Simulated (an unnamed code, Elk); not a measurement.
**Ga by two all-electron programs**

```
Ga
1.0
    -1.38440    1.38440    2.31122
     1.38440   -1.38440    2.31122
     1.38440    1.38440   -2.31122
Ga
1
Direct
  0.00000 0.00000 0.00000
```

Structure from Materials Project entry mp-140 (possibly hypothetical), not relaxed further.

Levels of theory: DFT, PBE, all-electron LAPW, scalar-relativistic (unnamed code); DFT, PBE, all-electron APW+lo, Dirac cores, scalar-relativistic bands (Elk 11.2.3 with local patches).

For LAPW: a Γ-centred 18×18×18 k mesh, Fermi–Dirac smearing of 0.05 eV, basis error target 0.5 meV/atom, no spin polarisation. Elk uses a Γ-centred 14×14×14 k mesh, Fermi–Dirac smearing of 0.0272 eV, R·Kmax = 8 on the mean sphere radius, lmax = 10.

Levels are in eV from the Fermi level of each run, named by the unnamed code's filling and matched by band index.

```csv
quantity,unnamed code,Elk,difference
"third level below zero at S0 (-0.340, 0.340, 0.340)",-3.063,-3.085,-0.022
"highest filled level at S0 (-0.340, 0.340, 0.340)",-1.480,-1.504,-0.024
"third level below zero at Γ (0.000, 0.000, 0.000)",-14.864,-14.876,-0.012
"highest filled level at Γ (0.000, 0.000, 0.000)",-11.512,-11.531,-0.019
"third level below zero at S (0.340, 0.660, -0.340)",-3.063,-3.085,-0.022
"highest filled level at S (0.340, 0.660, -0.340)",-1.480,-1.504,-0.024
```

How closely do the listed levels (all under 8 eV) agree, and where least?

On average within 20 meV; the largest difference is 24 meV, for the highest filled level at S0 (-0.340, 0.340, 0.340). Mesh, smearing or basis can differ between the runs, so the differences give a measure of numerical error and don't rank the programs.

Wall time: unnamed code, 36 s, on one thread (processor not recorded). The unnamed code was a development build.
